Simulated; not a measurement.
**Elastic constants of LiPt (P-6m2), step by step**

```yaml
crystal:
  lattice:
    - [2.69819, 0.00000, 0.00000]
    - [-1.34909, 2.33670, 0.00000]
    - [0.00000, 0.00000, 4.14239]
  atoms:
    - { symbol: Li, position: [0.00000, 0.00000, 0.50000] }
    - { symbol: Pt, position: [0.66667, 0.33333, 0.00000] }
```

Computed, not measured; unless marked otherwise by LDA, PAW on the program's default frozen-core files (fitted under PBE), scalar-relativistic. k mesh 20×20×12, Fermi-Dirac smearing of 0.080 eV, cutoff 420 eV. The cell was relaxed by PAW under this functional, which moved its volume by -4 % from the database entry's.

The cell is hexagonal and carries a residual pressure of 0.00 GPa at this level. Each strain component that symmetry leaves independent is applied at ±0.005 and ±0.01, the ions relax wherever a strain frees them, and the stress (tension positive, GPa) is read. Shears are engineering strains, γ = 2ε.

```json
{"strain": "xx", "size": "-0.01", "σxx": "-3.5543", "σyy": "-1.4751", "σzz": "-0.5375", "σyz": "0.0000", "σxz": "0.0000", "σxy": "0.0000"}
{"strain": "xx", "size": "-0.005", "σxx": "-1.7270", "σyy": "-0.7311", "σzz": "-0.2688", "σyz": "0.0000", "σxz": "0.0000", "σxy": "0.0000"}
{"strain": "xx", "size": "+0.005", "σxx": "1.6125", "σyy": "0.6996", "σzz": "0.2665", "σyz": "0.0000", "σxz": "0.0000", "σxy": "0.0000"}
{"strain": "xx", "size": "+0.01", "σxx": "3.1367", "σyy": "1.3891", "σzz": "0.5305", "σyz": "0.0000", "σxz": "0.0000", "σxy": "0.0000"}
{"strain": "zz", "size": "-0.01", "σxx": "-0.5673", "σyy": "-0.5673", "σzz": "-1.8042", "σyz": "0.0000", "σxz": "0.0000", "σxy": "0.0000"}
{"strain": "zz", "size": "-0.005", "σxx": "-0.2811", "σyy": "-0.2811", "σzz": "-0.8923", "σyz": "0.0000", "σxz": "0.0000", "σxy": "0.0000"}
{"strain": "zz", "size": "+0.005", "σxx": "0.2542", "σyy": "0.2542", "σzz": "0.8744", "σyz": "0.0000", "σxz": "0.0000", "σxy": "0.0000"}
{"strain": "zz", "size": "+0.01", "σxx": "0.5011", "σyy": "0.5011", "σzz": "1.7338", "σyz": "0.0000", "σxz": "0.0000", "σxy": "0.0000"}
{"strain": "yz", "size": "-0.01", "σxx": "-0.0127", "σyy": "0.0001", "σzz": "-0.0134", "σyz": "-0.2902", "σxz": "0.0000", "σxy": "0.0000"}
{"strain": "yz", "size": "-0.005", "σxx": "-0.0083", "σyy": "-0.0050", "σzz": "-0.0037", "σyz": "-0.1452", "σxz": "0.0000", "σxy": "0.0000"}
{"strain": "yz", "size": "+0.005", "σxx": "-0.0082", "σyy": "-0.0051", "σzz": "-0.0037", "σyz": "0.1452", "σxz": "0.0000", "σxy": "0.0000"}
{"strain": "yz", "size": "+0.01", "σxx": "-0.0127", "σyy": "0.0001", "σzz": "-0.0134", "σyz": "0.2902", "σxz": "0.0000", "σxy": "0.0000"}
```

The slope is [8(σ(+δ) − σ(−δ)) − (σ(+2δ) − σ(−2δ))]/(12δ), and the program imposes the crystal's symmetry on the matrix.

Problem. What are the independent elastic constants?

Solution. C11 = 333.8, C12 = 143.0, C13 = 53.6, C33 = 176.6, C44 = 29.0 GPa.

Problem. Is the crystal stable against homogeneous strain?

Solution. The least eigenvalue of the 6×6 matrix is 29.0 GPa, so yes.

Problem. What moduli does a random aggregate of grains have?

Solution. Voigt and Reuss bounds: B from 127.4 to 149.4 and G from 49.4 to 70.3 GPa; their means are B = 138.4 and G = 59.8 GPa. Then E = 9BG/(3B + G) = 156.9 GPa, ν = (3B − 2G)/(6B + 2G) = 0.311 and B/G = 2.31, on the ductile side of Pugh's 1.75 (a rule of thumb).

Problem. With the density of 12.845 g/cm³, how fast does sound travel, and what Debye temperature follows?

Solution. 

```
direction  slow (m/s)  middle (m/s)  fast (m/s)
        x        1504          2725        5097
        y        1504          2725        5097
        z        1504          1504        3708
```

The mean of v⁻³ over directions and branches gives v_m = 2303 m/s and θ_D = (ħ/k_B) v_m (6π²n)^(1/3) = 291 K, n being atoms per volume. Young's modulus spans 93 to 267 GPa over directions, and the universal anisotropy index is 2.29.

Problem. What happens at 30 GPa (cell relaxed there)?

Solution. The volume falls to 0.8470 of its value, and C11 = 554.5, C12 = 287.2, C13 = 140.3, C33 = 303.3, C44 = 56.2 GPa (slopes of the stress), in this structure whether or not another phase takes over.

Keep in mind: frozen-core PAW files fitted under PBE, their cores solved anew for the functional of the run; responses of metals move with mesh and smearing; no spin-orbit coupling on heavy atoms.

Timing: of two timed runs behind this (LDA elastic-constant; inputs of 2 atoms), the shorter took 13 min of wall time and the longer 14 min, on one thread of Intel Xeon Platinum 8375C (Ice Lake). Launch command: `dft run input.yaml --threads 1 --pin off --max-ram 2560MiB --backend cpu --events-out ev --progress --plain --runs-dir out`. The hosts were shared with other jobs. The program was a development build.
